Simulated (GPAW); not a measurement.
# InP (F-43m) in GPAW: notebook, part 2 of 2

GPAW 26.7.0.

## 4. Relaxation of cell and atoms, LDA, target pressure 5 GPa, at which the enthalpy is minimised

File run.py:

```python
from ase.filters import FrechetCellFilter
from ase.io import read, write
from ase.optimize import BFGS
from ase.units import GPa
from gpaw import GPAW, PW

atoms = read('InP.xyz')

calc = GPAW(mode=PW(600),
            xc='LDA',
            kpts={'size': (8, 8, 8), 'gamma': True},
            occupations={'name': 'fermi-dirac', 'width': 0.05},
            nbands=18,
            convergence={'density': 1e-05, 'forces': 0.0001},
            maxiter=150,
            txt='gpaw.txt')
atoms.calc = calc
opt = BFGS(FrechetCellFilter(atoms, scalar_pressure=5 * GPa), trajectory='relax.traj', logfile='-')
done = opt.run(fmax=0.02, steps=60)
calc.write('gs.gpw')
write('result.traj', atoms)
print('Converged:', done)
print('Cell:', atoms.cell.cellpar().round(4))
print('Volume:', round(atoms.get_volume(), 4))
print(atoms.get_scaled_positions().round(5))
```

File InP.xyz:

```xyz
2
Lattice="0.0000000000 2.9305000000 2.9305000000 2.9305000000 0.0000000000 2.9305000000 2.9305000000 2.9305000000 0.0000000000" Properties=species:S:1:pos:R:3 pbc="T T T"
In     0.0000000000      0.0000000000      0.0000000000
P      4.3957500000      4.3957500000      4.3957500000
```

Started as:

```
$ OMP_NUM_THREADS=1 python run.py
```

It converged, with:

```
Free energy                                            : -9.8708 eV
Relaxed volume                                         : 23.19 Å³/atom
Relaxed cell                                           : a = 4.033 Å, b = 4.033 Å, c = 4.033 Å, α = 60.00°, β = 60.00°, γ = 60.00°
Space group after relaxing (to 0.05 Å)                 : F-43m (No. 216)
Energy change on relaxing (the enthalpy is what falls) : +19.0 meV/atom
Ionic steps                                            : 4
Pressure after relaxing                                : 5.0 GPa
Band gap on the k mesh                                 : 0.92 eV, direct
```

Step by step:
```tsv
step	energy change (eV)	largest force (eV/Å)	pressure (GPa)	volume (Å³)
1	0.0000	0.0000	-1.48	50.33
2	-0.0048	0.0000	0.01	49.25
3	0.0481	0.0000	5.59	46.08
4	0.0379	0.0000	4.96	46.39
```

Final structure:
```
CELL_PARAMETERS angstrom
0.00000 2.85184 2.85184
2.85184 0.00000 2.85184
2.85184 2.85184 0.00000
ATOMIC_POSITIONS crystal
In 0.00000 0.00000 0.00000
P 0.75000 0.75000 0.75000
```

Levels at points of the mesh, in eV from the valence-band top:
| k point | band 7 | band 8 | band 9 | band 10 | band 11 | band 12 |
| --- | --- | --- | --- | --- | --- | --- |
| (0.00, 0.00, 0.00) | 0.00 | 0.00 | 0.00 | 0.92 | 3.91 | 3.91 |
| (0.50, 0.50, 0.00) | -6.25 | -2.67 | -2.67 | 1.45 | 2.09 | 9.51 |
| (0.50, 0.50, 0.50) | -6.31 | -1.13 | -1.13 | 1.50 | 4.68 | 4.68 |

Caveat: the real-space grid changes only in steps as the cell moves; spin-orbit coupling is left out, which moves the levels of the heavy elements.

## 5. Relaxation of cell and atoms, LDA, target pressure 10 GPa, at which the enthalpy is minimised

Changes to run.py since step 4:

```diff
@@ -6,3 +6,3 @@
 
-atoms = read('InP.xyz')
+atoms = read('POSCAR')
 
@@ -17,3 +17,3 @@
 atoms.calc = calc
-opt = BFGS(FrechetCellFilter(atoms, scalar_pressure=5 * GPa), trajectory='relax.traj', logfile='-')
+opt = BFGS(FrechetCellFilter(atoms, scalar_pressure=10 * GPa), trajectory='relax.traj', logfile='-')
 done = opt.run(fmax=0.02, steps=60)
```

File POSCAR:

```
InP
1.0
    0.0000000000      2.9305000000      2.9305000000
    2.9305000000      0.0000000000      2.9305000000
    2.9305000000      2.9305000000      0.0000000000
In P
1 1
Direct
    0.0000000000      0.0000000000      0.0000000000
    0.7500000000      0.7500000000      0.7500000000
```

Potentials or basis: the program's PAW data sets (release 1.2.1) made for this functional, pw.

Started as:

```
$ OMP_NUM_THREADS=1 python run.py
```

gpaw.txt:

```text
__  _  _
 | _ |_)|_||  |
 |__||  | ||/\| - 26.7.0

Input parameters:
  mode=PW(ecut=600.0),
  convergence={'density': 1e-05, 'forces': 0.0001},
  kpts=MonkhorstPack(size=(8, 8, 8), gamma=True),
  maxiter=150,
  nbands=18,
  occupations=Occupations(name='fermi-dirac', width=0.05),
  xc=XC(name='LDA')

Diagonalizing LCAO Hamiltonian
Converting LCAO to pw mode

                     P

       In

Atoms  # Å, Bohr magnetons
|   | symbol |        x |        y |        z |    initial magnetic moments |
|---|--------|----------|----------|----------|-----------------------------|
| 0 |     In | 0.000000 | 0.000000 | 0.000000 | ( 0.0000,  0.0000,  0.0000) |
| 1 |      P | 4.395750 | 4.395750 | 4.395750 | ( 0.0000,  0.0000,  0.0000) |

Unit cell  # Å
| periodic |        x |        y |        z |  lengths |    angles |
|----------|----------|----------|----------|----------|-----------|
|      yes | 0.000000 | 2.930500 | 2.930500 | 4.144353 | 60.000000 |
|      yes | 2.930500 | 0.000000 | 2.930500 | 4.144353 | 60.000000 |
|      yes | 2.930500 | 2.930500 | 0.000000 | 4.144353 | 60.000000 |
[... 222 lines left out ...]
Stress tensor  # eV/Ang^3
|         x |         y |         z |
|-----------|-----------|-----------|
|  0.009258 | -0.000000 |  0.000000 |
| -0.000000 |  0.009258 | -0.000000 |
|  0.000000 | -0.000000 |  0.009258 |

Forces  # eV/Ang
|       x |        y |        z |
|---------|----------|----------|
[... 538 lines left out ...]
|  6 |  σ   |  0, 1, 0,  1, 0, 0,  0, 0, 1 |
|  7 |  C3  |  0, 1, 0,  0, 0, 1,  1, 0, 0 |
|  8 |  C2  |  0, 1,-1,  1, 0,-1,  0, 0,-1 |
[... 207 lines left out ...]
Stress tensor  # eV/Ang^3
|         x |         y |         z |
|-----------|-----------|-----------|
| -0.061457 | -0.000000 | -0.000000 |
| -0.000000 | -0.061457 |  0.000000 |
| -0.000000 |  0.000000 | -0.061457 |

Forces  # eV/Ang
|       x |        y |       z |
|---------|----------|---------|
| 0.00000 | -0.00000 | 0.00000 |  # In   0
| 0.00000 | -0.00000 | 0.00000 |  # P    1

Interpolating wave functions to new cell

                    P

       In

Atoms  # Å, Bohr magnetons
|   | symbol |        x |        y |        z |    initial magnetic moments |
|---|--------|----------|----------|----------|-----------------------------|
| 0 |     In | 0.000000 | 0.000000 | 0.000000 | ( 0.0000,  0.0000,  0.0000) |
| 1 |      P | 4.209365 | 4.209365 | 4.209365 | ( 0.0000,  0.0000,  0.0000) |

Unit cell  # Å
| periodic |        x |        y |         z |  lengths |    angles |
|----------|----------|----------|-----------|----------|-----------|
|      yes | 0.000000 | 2.806243 |  2.806243 | 3.968627 | 60.000000 |
|      yes | 2.806243 | 0.000000 |  2.806243 | 3.968627 | 60.000000 |
|      yes | 2.806243 | 2.806243 | -0.000000 | 3.968627 | 60.000000 |

Number of symmetries: 24
Symmetry operations  # r_c * U_cc + t_c -> r_c
|    | kind |            matrix            |
|----|------|------------------------------|
|  0 |  E   |  1, 0, 0,  0, 1, 0,  0, 0, 1 |
|  1 |  σ   |  1, 0, 0,  0, 0, 1,  0, 1, 0 |
|  2 |  σ   |  1, 0,-1,  0, 1,-1,  0, 0,-1 |
|  3 |  C3  |  1, 0,-1,  0, 0,-1,  0, 1,-1 |
|  4 |  C3  |  1,-1, 0,  0,-1, 1,  0,-1, 0 |
|  5 |  σ   |  1,-1, 0,  0,-1, 0,  0,-1, 1 |
|  6 |  σ   |  0, 1, 0,  1, 0, 0,  0, 0, 1 |
|  7 |  C3  |  0, 1, 0,  0, 0, 1,  1, 0, 0 |
|  8 |  C2  |  0, 1,-1,  1, 0,-1,  0, 0,-1 |
[... 205 lines left out ...]
Stress tensor  # eV/Ang^3
|         x |         y |         z |
|-----------|-----------|-----------|
| -0.062402 |  0.000000 | -0.000000 |
|  0.000000 | -0.062402 | -0.000000 |
| -0.000000 | -0.000000 | -0.062402 |

Forces  # eV/Ang
|        x |        y |       z |
|----------|----------|---------|
|  0.00000 | -0.00000 | 0.00000 |  # In   0
| -0.00000 | -0.00000 | 0.00000 |  # P    1

# Writing to gs.gpw (mode='')
```

stdout:

```text
Step          Energy          fmax
BFGS:    0       -6.767205        1.803765
BFGS:    1       -6.887656        1.318823
BFGS:    2       -7.007558        0.221381
BFGS:    3       -7.010766        0.021190
BFGS:    4       -7.010785        0.000287
Converged: True
Cell: [ 3.9686  3.9686  3.9686 60.     60.     60.    ]
Volume: 44.1983
[[0.   0.   0.  ]
 [0.75 0.75 0.75]]
```

What came out:

- Free energy: -9.7694 eV
- Relaxed volume: 22.10 Å³/atom
- Relaxed cell: a = 3.969 Å, b = 3.969 Å, c = 3.969 Å, α = 60.00°, β = 60.00°, γ = 60.00°
- Space group after relaxing (to 0.05 Å): F-43m (No. 216)
- Energy change on relaxing (the enthalpy is what falls): +69.7 meV/atom
- Ionic steps: 5
- Pressure after relaxing: 10.0 GPa
- Band gap on the k mesh: 1.17 eV, direct

The path:
```tsv
step	energy change (eV)	largest force (eV/Å)	pressure (GPa)	volume (Å³)
1	0.0000	0.0000	-1.48	50.33
2	-0.0014	0.0000	1.27	48.42
3	0.1803	0.0000	11.63	43.59
4	0.1357	0.0000	9.85	44.26
5	0.1393	0.0000	10.00	44.20
```

Final structure:
```
CELL_PARAMETERS angstrom
0.00000 2.80624 2.80624
2.80624 0.00000 2.80624
2.80624 2.80624 0.00000
ATOMIC_POSITIONS crystal
In 0.00000 0.00000 0.00000
P 0.75000 0.75000 0.75000
```

Caveat: the real-space grid changes only in steps as the cell moves; spin-orbit coupling is left out, which moves the levels of the heavy elements.

## 6. Summary

```csv
cell,target pressure,gap on the mesh (eV),pressure (GPa)
relaxed,-,0.60,0.0
relaxed to 2 GPa,2 GPa,0.74,2.0
relaxed to 5 GPa,5 GPa,0.92,5.0
relaxed to 10 GPa,10 GPa,1.17,10.0
```

Alike in all rows: task relaxation of cell and atoms; level LDA; potentials or basis the program's PAW data sets (release 1.2.1) made for this functional, pw; no spin polarisation; k mesh 8 × 8 × 8; cutoff (eV) 600; smearing fermi-dirac 0.05 eV.

Caveats: the real-space grid changes only in steps as the cell moves; spin-orbit coupling is left out, which moves the levels of the heavy elements.

Total energies depend on the potentials used, so only differences within one code and one set of settings carry meaning.
